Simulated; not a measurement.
**LiMg under pressure: fit and missing row**

LiMg, Pm-3m, a = 3.431 Å. The structure is a Materials Project entry; whether it is the stable form wasn't checked. The program: PBE, PAW, 420 eV, Γ-centred 12×12×12 mesh on 2 atoms, Gaussian smearing 0.10 eV; no spin polarisation. Cell and atoms are relaxed at each pressure, and no other structure is tried, so the rows at high pressure may lie past a change of phase.

| V (Å³/atom) | P (GPa) |
| --- | --- |
| ? | 40.00 |
| 13.805 | 20.00 |
| 15.817 | 9.99 |
| 17.433 | 5.04 |
| 18.885 | 1.99 |
| 20.199 | 0.01 |
| 22.126 | -1.96 |

Take V0 = 20.199 Å³/atom, count pressures from its P0 = 0.01 GPa, fit the third-order Birch–Murnaghan form to the other rows, and predict the missing volume.

With the Eulerian strain f = ½[(V0/V)^(2/3) − 1] and y = (P − P0)/[3f(1 + 2f)^(5/2)], the form is the line y = B0 + 1.5 B0 (B0′ − 4) f. Rows (f, y): 0.14442, 24.47; 0.08854, 25.00; 0.05158, 25.43; 0.02293, 25.73; -0.02947, 25.94. Means f = 0.05560, y = 25.314; Σ(Δf)² = 0.01729, ΣΔfΔy = -0.1526; the slope is their ratio. y = 25.80 − 8.825 f GPa, so B0 = 25.8 GPa and B0′ = 4 + 2 × (-8.825)/(3 × 25.80) = 3.77. P = 40.00 GPa is met at f = 0.22268 (y = 23.835), so V = V0 (1 + 2f)^(−3/2) = 11.624 Å³/atom. The run gave 11.610 Å³/atom, so the fit is 0.014 Å³/atom too high, within twice the rms miss on the fitted rows (0.007 Å³/atom). The form still works here, 91 % of the fitted range beyond its end.

The mesh isn't the same in all rows (12×12×12, 14×14×14).

Run times: 7 of the runs behind this (inputs of 2 atoms) took 1.8 to 7.6 s of wall time each (median 5.5 s), on 1 to 2 threads of Intel Xeon 6975P-C (Granite Rapids), where recorded. For example: PBE cell relaxation, 1.8 s on 2 threads. Some hosts were shared, and the program was a development build.
